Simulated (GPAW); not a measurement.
# Ge (P6_3/mmc) in GPAW: further runs, part 2 of 2

GPAW 26.7.0. Earlier steps stand in the parts before.

## (6) Relaxation of cell and atoms, PBEsol, target pressure 20 GPa, at which the enthalpy is minimised

File run.py:

```python
from ase import Atoms
from ase.filters import FrechetCellFilter
from ase.io import write
from ase.optimize import BFGS
from ase.units import GPa
from gpaw import GPAW, PW, setup_paths

setup_paths.insert(0, '.')

atoms = Atoms(['Ge', 'Ge', 'Ge', 'Ge'],
              cell=[[3.9975858431, 0.0, 0.0],
                    [-1.9987929216, 3.462010894, 0.0],
                    [0.0, 0.0, 6.59937795]],
              scaled_positions=[[0.3333333333, 0.6666666667, 0.93709875],
                                [0.6666666667, 0.3333333333, 0.43709875],
                                [0.3333333333, 0.6666666667, 0.56290125],
                                [0.6666666667, 0.3333333333, 0.06290125]],
              pbc=True)

calc = GPAW(mode=PW(600),
            xc='PBEsol',
            kpts={'size': (7, 7, 4), 'gamma': True},
            occupations={'name': 'fermi-dirac', 'width': 0.05},
            nbands=18,
            convergence={'density': 1e-05, 'forces': 0.0001},
            maxiter=150,
            txt='gpaw.txt')
atoms.calc = calc
opt = BFGS(FrechetCellFilter(atoms, scalar_pressure=20 * GPa), trajectory='relax.traj', logfile='-')
done = opt.run(fmax=0.02, steps=60)
calc.write('gs.gpw')
write('result.traj', atoms)
print('Converged:', done)
print('Cell:', atoms.cell.cellpar().round(4))
print('Volume:', round(atoms.get_volume(), 4))
print(atoms.get_scaled_positions().round(5))
```

Potentials or basis: PAW data sets generated in the run's folder for this functional, pw.

The run is started by

```bash
$ gpaw-setup -f PBEsol Ge
$ OMP_NUM_THREADS=1 python run.py
```

gpaw.txt:

```text
__  _  _
 | _ |_)|_||  |
 |__||  | ||/\| - 26.7.0

Input parameters:
  mode=PW(ecut=600.0),
  convergence={'density': 1e-05, 'forces': 0.0001},
  kpts=MonkhorstPack(size=(7, 7, 4), gamma=True),
  maxiter=150,
  nbands=18,
  occupations=Occupations(name='fermi-dirac', width=0.05),
  xc=XC(name='PBEsol')

Diagonalizing LCAO Hamiltonian
Converting LCAO to pw mode

        Ge

        Ge
            Ge

            Ge

Atoms  # Å, Bohr magnetons
|   | symbol |         x |        y |        z |    initial magnetic moments |
|---|--------|-----------|----------|----------|-----------------------------|
| 0 |     Ge | -0.000000 | 2.308007 | 6.184269 | ( 0.0000,  0.0000,  0.0000) |
| 1 |     Ge |  1.998793 | 1.154004 | 2.884580 | ( 0.0000,  0.0000,  0.0000) |
| 2 |     Ge | -0.000000 | 2.308007 | 3.714798 | ( 0.0000,  0.0000,  0.0000) |
| 3 |     Ge |  1.998793 | 1.154004 | 0.415109 | ( 0.0000,  0.0000,  0.0000) |

Unit cell  # Å
| periodic |         x |        y |        z |  lengths |     angles |
|----------|-----------|----------|----------|----------|------------|
|      yes |  3.997586 | 0.000000 | 0.000000 | 3.997586 |  90.000000 |
|      yes | -1.998793 | 3.462011 | 0.000000 | 3.997586 |  90.000000 |
|      yes |  0.000000 | 0.000000 | 6.599378 | 6.599378 | 120.000000 |

Number of symmetries: 12
Symmetry operations  # r_c * U_cc + t_c -> r_c
|    | kind |            matrix            |
|----|------|------------------------------|
|  0 |  σ   |  1, 1, 0,  0,-1, 0,  0, 0, 1 |
|  1 |  S6  |  1, 1, 0, -1, 0, 0,  0, 0,-1 |
|  2 |  E   |  1, 0, 0,  0, 1, 0,  0, 0, 1 |
|  3 |  C2  |  1, 0, 0, -1,-1, 0,  0, 0,-1 |
|  4 |  C2  |  0, 1, 0,  1, 0, 0,  0, 0,-1 |
|  5 |  C3  |  0, 1, 0, -1,-1, 0,  0, 0, 1 |
|  6 |  S6  |  0,-1, 0,  1, 1, 0,  0, 0,-1 |
|  7 |  σ   |  0,-1, 0, -1, 0, 0,  0, 0, 1 |
|  8 |  σ   | -1, 0, 0,  1, 1, 0,  0, 0, 1 |
|  9 |  i   | -1, 0, 0,  0,-1, 0,  0, 0,-1 |
| 10 |  C3  | -1,-1, 0,  1, 0, 0,  0, 0, 1 |
| 11 |  C2  | -1,-1, 0,  0, 1, 0,  0, 0,-1 |

BZ-sampling:
  Number of BZ points: 196
  Number of IBZ points: 28

  Monkhorst-Pack size: [7, 7, 4]
  Monkhorst-Pack shift: [0.0, 0.0, 0.125]

K-points  # in reciprocal-cell coordinates
|     |                                coordinates |     weight |
|-----|--------------------------------------------|------------|
|   0 | (  0.00000000,   0.00000000,   0.00000000) | 0.00510204 |
|   1 | (  0.00000000,   0.00000000,   0.25000000) | 0.01020408 |
|   2 | (  0.00000000,   0.00000000,   0.50000000) | 0.00510204 |
|   3 | (  0.14285714,   0.00000000,  -0.25000000) | 0.03061224 |
|   4 | (  0.14285714,   0.00000000,   0.00000000) | 0.03061224 |
|   5 | (  0.14285714,   0.00000000,   0.25000000) | 0.03061224 |
|   6 | (  0.14285714,   0.00000000,   0.50000000) | 0.03061224 |
|   7 | (  0.28571429,  -0.14285714,   0.00000000) | 0.03061224 |
|   8 | (  0.28571429,  -0.14285714,   0.25000000) | 0.06122449 |
|   9 | (  0.28571429,  -0.14285714,   0.50000000) | 0.03061224 |
| ... |                                            |            |
[... 118 lines left out ...]
Fermi level: 5.818
Eigenvalues  # (at kpt = [0.000, 0.000, 0.000])
| band index |      eig [eV] | occ [0-2] |
|------------|---------------|-----------|
|          0 |        -6.972 |     2.000 |
|          1 |        -4.943 |     2.000 |
|          2 |        -1.821 |     2.000 |
|          3 |         4.323 |     2.000 |
|          4 |         4.323 |     2.000 |
|          5 |         5.647 |     1.936 |
[... 8 lines left out ...]
|         14 |        10.348 |     0.000 |
|         15 |        11.776 |     0.000 |
|        ... |               |           |
|         17 |        13.090 |     0.000 |

Gap: 0.069 eV
Transition (v -> c):
  (s=0, k=0, n=7, [0.00, 0.00, 0.00]) -> (s=0, k=1, n=8, [0.00, 0.00, 0.25])
Direct/indirect transitions are different
Direct gap: 0.115 eV
Transition at: (s=0, k=0, n=7, [0.00, 0.00, 0.00])

Stress tensor  # eV/Ang^3
|         x |         y |         z |
|-----------|-----------|-----------|
| -0.002692 | -0.000000 |  0.000000 |
| -0.000000 | -0.002692 | -0.000000 |
|  0.000000 | -0.000000 |  0.000302 |

Forces  # eV/Ang
|        x |        y |        z |
|----------|----------|----------|
|  0.00000 |  0.00000 | -0.00571 |  # Ge   0
|  0.00000 |  0.00000 | -0.00571 |  # Ge   1
| -0.00000 | -0.00000 |  0.00571 |  # Ge   2
| -0.00000 |  0.00000 |  0.00571 |  # Ge   3

Interpolating wave functions to new cell

        Ge

        Ge
            Ge

            Ge

Atoms  # Å, Bohr magnetons
|   | symbol |         x |        y |        z |    initial magnetic moments |
|---|--------|-----------|----------|----------|-----------------------------|
| 0 |     Ge | -0.000000 | 2.285133 | 6.121403 | ( 0.0000,  0.0000,  0.0000) |
| 1 |     Ge |  1.978984 | 1.142567 | 2.855214 | ( 0.0000,  0.0000,  0.0000) |
| 2 |     Ge | -0.000000 | 2.285133 | 3.677165 | ( 0.0000,  0.0000,  0.0000) |
| 3 |     Ge |  1.978984 | 1.142567 | 0.410976 | ( 0.0000,  0.0000,  0.0000) |

Unit cell  # Å
| periodic |         x |        y |        z |  lengths |     angles |
|----------|-----------|----------|----------|----------|------------|
|      yes |  3.957967 | 0.000000 | 0.000000 | 3.957967 |  90.000000 |
|      yes | -1.978984 | 3.427700 | 0.000000 | 3.957967 |  90.000000 |
|      yes |  0.000000 | 0.000000 | 6.532379 | 6.532379 | 120.000000 |

Number of symmetries: 12
Symmetry operations  # r_c * U_cc + t_c -> r_c
|    | kind |            matrix            |
|----|------|------------------------------|
|  0 |  σ   |  1, 1, 0,  0,-1, 0,  0, 0, 1 |
|  1 |  S6  |  1, 1, 0, -1, 0, 0,  0, 0,-1 |
|  2 |  E   |  1, 0, 0,  0, 1, 0,  0, 0, 1 |
|  3 |  C2  |  1, 0, 0, -1,-1, 0,  0, 0,-1 |
|  4 |  C2  |  0, 1, 0,  1, 0, 0,  0, 0,-1 |
|  5 |  C3  |  0, 1, 0, -1,-1, 0,  0, 0, 1 |
|  6 |  S6  |  0,-1, 0,  1, 1, 0,  0, 0,-1 |
|  7 |  σ   |  0,-1, 0, -1, 0, 0,  0, 0, 1 |
|  8 |  σ   | -1, 0, 0,  1, 1, 0,  0, 0, 1 |
|  9 |  i   | -1, 0, 0,  0,-1, 0,  0, 0,-1 |
| 10 |  C3  | -1,-1, 0,  1, 0, 0,  0, 0, 1 |
| 11 |  C2  | -1,-1, 0,  0, 1, 0,  0, 0,-1 |

BZ-sampling:
  Number of BZ points: 196
  Number of IBZ points: 28

  Monkhorst-Pack size: [7, 7, 4]
  Monkhorst-Pack shift: [0.0, 0.0, 0.125]

K-points  # in reciprocal-cell coordinates
|     |                                coordinates |     weight |
|-----|--------------------------------------------|------------|
|   0 | (  0.00000000,   0.00000000,   0.00000000) | 0.00510204 |
|   1 | (  0.00000000,   0.00000000,   0.25000000) | 0.01020408 |
|   2 | (  0.00000000,   0.00000000,   0.50000000) | 0.00510204 |
|   3 | (  0.14285714,   0.00000000,  -0.25000000) | 0.03061224 |
|   4 | (  0.14285714,   0.00000000,   0.00000000) | 0.03061224 |
|   5 | (  0.14285714,   0.00000000,   0.25000000) | 0.03061224 |
|   6 | (  0.14285714,   0.00000000,   0.50000000) | 0.03061224 |
|   7 | (  0.28571429,  -0.14285714,   0.00000000) | 0.03061224 |
|   8 | (  0.28571429,  -0.14285714,   0.25000000) | 0.06122449 |
|   9 | (  0.28571429,  -0.14285714,   0.50000000) | 0.03061224 |
| ... |                                            |            |
[... 1588 lines left out ...]
occupation numbers:
  Fermi-Dirac:
    width: 0.0500  # eV

poisson solver:
  ecut: 4800.0  # eV

xc functional:
  name: PBEsol with 2 nearest neighbor stencil

convergence criteria:
- Maximum integral of absolute [dens]ity change: 1e-05 electrons / valence electron
- Maximum change in the atomic [forces] across last 2 cycles: 0.0001 eV/Ang OR
Maximum error relative to the maximum force is below inf
- Maximum [total energy] change in last 3 cyles: 0.0005 eV / valence electron
- Maximum integral of absolute [eigenst]ate change: 4e-08 eV^2 / valence electron
maximum number of iterations: 150

SCF iterations
|iter     | |      energy | eigst |  dens |force |
|---------|-|-------------|-------|-------|------|
|iter:   1| |  -18.805656 | -4.70 |       |      |
|iter:   2| |  -18.805650 | -7.46c| -3.00 |      |
|iter:   3| |  -18.805611c| -6.04 | -3.03 |      |
|iter:   4| |  -18.805610c| -7.33 | -3.75 |      |
|iter:   5| |  -18.805610c| -7.82c| -4.42 |      |
|iter:   6| |  -18.805610c| -8.39c| -5.28c|      |
|iter:   7| |  -18.805610c| -8.98c| -5.94c|-4.37c|

Converged in 7 steps
Energy contributions relative to reference atoms: (reference = -228223.039753)

Energy contributions:
  Kinetic:         103.212690
  Coulomb:         -89.051628
  Zero:              0.000134
  External:          0.000000
  Xc:              -32.965375
  Entropy:          -0.002863
  Spinorbit:         0.000000
  ----------------------------
  Free energy:     -18.807041
  Extrapolated:    -18.805610

dipole moment: (0.000234, 0.000405, 0.000774)  # |e|*Ang

Fermi level: 8.163
Eigenvalues  # (at kpt = [0.000, 0.000, 0.000])
| band index |      eig [eV] | occ [0-2] |
|------------|---------------|-----------|
|          0 |        -6.365 |     2.000 |
|          1 |        -3.853 |     2.000 |
|          2 |        -0.737 |     2.000 |
|          3 |         6.171 |     2.000 |
|          4 |         6.171 |     2.000 |
|          5 |         7.707 |     2.000 |
|          6 |         8.184 |     0.792 |
|          7 |         8.184 |     0.792 |
|          8 |         8.431 |     0.009 |
|          9 |         9.708 |     0.000 |
|         10 |        10.171 |     0.000 |
|         11 |        10.171 |     0.000 |
|         12 |        11.002 |     0.000 |
|         13 |        12.890 |     0.000 |
|        ... |               |           |
|         17 |        15.393 |     0.000 |

No gap
No difference between direct/indirect transitions

Stress tensor  # eV/Ang^3
|         x |         y |         z |
|-----------|-----------|-----------|
| -0.124534 | -0.000000 | -0.000000 |
| -0.000000 | -0.124534 |  0.000000 |
| -0.000000 |  0.000000 | -0.125128 |

Forces  # eV/Ang
|        x |        y |        z |
|----------|----------|----------|
| -0.00000 | -0.00000 |  0.01136 |  # Ge   0
|  0.00000 |  0.00000 |  0.01136 |  # Ge   1
| -0.00000 |  0.00000 | -0.01136 |  # Ge   2
|  0.00000 |  0.00000 | -0.01136 |  # Ge   3

# Writing to gs.gpw (mode='')
```

Results:

```
Free energy                                            : -18.8070 eV
Relaxed volume                                         : 19.01 Å³/atom
Relaxed cell                                           : a = 3.757 Å, b = 3.757 Å, c = 6.219 Å, α = 90.00°, β = 90.00°, γ = 120.00°
Space group after relaxing (to 0.05 Å)                 : P6_3/mmc (No. 194)
Energy change on relaxing (the enthalpy is what falls) : +204.8 meV/atom
Ionic steps                                            : 9
Pressure after relaxing                                : 20.0 GPa
Largest force after relaxing                           : 0.011 eV/Å
Band gap on the k mesh                                 : none (metal or under the smearing width)
```

Forces on the atoms (eV/Å):
```
Ge   0.000  0.000  0.011
Ge   0.000  0.000  0.011
Ge   0.000  0.000 -0.011
Ge   0.000  0.000 -0.011
```

The path:
```tsv
step	energy change (eV)	largest force (eV/Å)	pressure (GPa)	volume (Å³)
1	0.0000	0.0057	0.27	91.33
2	0.0230	0.0073	2.48	88.62
3	0.7647	0.0444	19.11	76.49
4	0.8278	0.0301	20.14	75.97
5	0.8208	0.0216	20.02	76.03
6	0.8137	0.0008	19.90	76.08
7	0.8123	0.0156	19.88	76.09
8	0.8155	0.0208	19.92	76.07
9	0.8193	0.0114	19.98	76.04
```

Final structure:
```
CELL_PARAMETERS angstrom
3.75747 0.00000 0.00000
-1.87873 3.25406 0.00000
0.00000 0.00000 6.21860
ATOMIC_POSITIONS crystal
Ge 0.33333 0.66667 0.93633
Ge 0.66667 0.33333 0.43633
Ge 0.33333 0.66667 0.56367
Ge 0.66667 0.33333 0.06367
```

Caveat: the real-space grid changes only in steps as the cell moves; the volume moved by over 15 % at a fixed basis, so the end points are rough.

## (7) The runs side by side

| cell | target pressure | gap on the mesh (eV) | pressure (GPa) | largest force (eV/Å) |
| --- | --- | --- | --- | --- |
| relaxed | - | 0.07 | 0.0 | 0.02 |
| relaxed to 2 GPa | 2 GPa | none | 2.0 | 0.02 |
| relaxed to 5 GPa | 5 GPa | none | 5.0 | 0.01 |
| relaxed to 10 GPa | 10 GPa | none | 10.0 | 0.01 |
| relaxed to 20 GPa | 20 GPa | none | 20.0 | 0.01 |

Alike in all rows: task relaxation of cell and atoms; level PBEsol; potentials or basis PAW data sets generated in the run's folder for this functional, pw; no spin polarisation; k mesh 7 × 7 × 4; cutoff (eV) 600; smearing fermi-dirac 0.05 eV.

Caveats: the real-space grid changes only in steps as the cell moves; an odd mesh through Γ misses points on the zone boundary, where band edges often lie (some runs); the volume moved by over 15 % at a fixed basis, so the end points are rough (some runs).

Total energies depend on the potentials used, so only differences within one code and one set of settings carry meaning.
